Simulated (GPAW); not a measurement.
Here is a GPAW 26.7.0 calculation.

run.py

```python
from ase.filters import FrechetCellFilter
from ase.io import read, write
from ase.optimize import BFGS
from ase.units import GPa
from gpaw import GPAW, PW

atoms = read('MnS.xyz')
atoms.set_initial_magnetic_moments([4.0, 0.0])

calc = GPAW(mode=PW(600),
            xc='LDA',
            kpts={'size': (7, 7, 7), 'gamma': True},
            occupations={'name': 'fermi-dirac', 'width': 0.05},
            nbands=21,
            convergence={'density': 1e-05, 'forces': 0.0001},
            maxiter=150,
            txt='gpaw.txt')
atoms.calc = calc
opt = BFGS(FrechetCellFilter(atoms, scalar_pressure=2 * GPa), trajectory='relax.traj', logfile='-')
done = opt.run(fmax=0.02, steps=60)
calc.write('gs.gpw')
write('result.traj', atoms)
print('Converged:', done)
print('Cell:', atoms.cell.cellpar().round(4))
print('Volume:', round(atoms.get_volume(), 4))
print(atoms.get_scaled_positions().round(5))
```

File MnS.xyz:

```xyz
2
Lattice="1.8299960138 1.0565486912 2.9709202777 -1.8299960138 1.0565486912 2.9709202777 0.0000000000 -2.1130973823 2.9709202777" Properties=species:S:1:pos:R:3 pbc="T T T"
Mn     0.0000000000      0.0000000000      0.0000000000
S      0.0000000000      0.0000000001      4.4563804166
```

Potentials or basis: the program's PAW data sets (release 1.2.1) made for this functional, pw.

Command:

```console
$ OMP_NUM_THREADS=1 python run.py
```

Q: What does it give for the band gap on the k mesh?

A: None (metal or under the smearing width).

Q: What does it give for the site moments?

A: Mn +3.04; S +0.05 μB.

Q: Estimate the net moment.

A: 3.32 μB per cell.

Q: Estimate the relaxed volume.

A: 13.42 Å³/atom.

Final structure:
```
CELL_PARAMETERS angstrom
1.68184 0.97101 2.73911
-1.68184 0.97101 2.73911
0.00000 -1.94202 2.73911
ATOMIC_POSITIONS crystal
Mn 0.00000 0.00000 0.00000
S 0.50000 0.50000 0.50000
```

Caveat: each step starts from the last one's moments, so a moment once lost doesn't come back; the real-space grid changes only in steps as the cell moves; the volume moved by over 15 % at a fixed basis, so the end points are rough; a cell with one magnetic atom can't hold antiferromagnetic order, which such compounds often take; semilocal functionals often make such compounds metallic where correlation or magnetic order opens a gap, which also shifts bond lengths. With open d or f shells a metallic result of LDA can be an artefact of self-interaction; +U or a hybrid may open a gap.

The LDA cell relaxation behind this (2 atoms in its input) took 2.5 min on one thread of Arm Neoverse V2. The host was shared with other jobs.
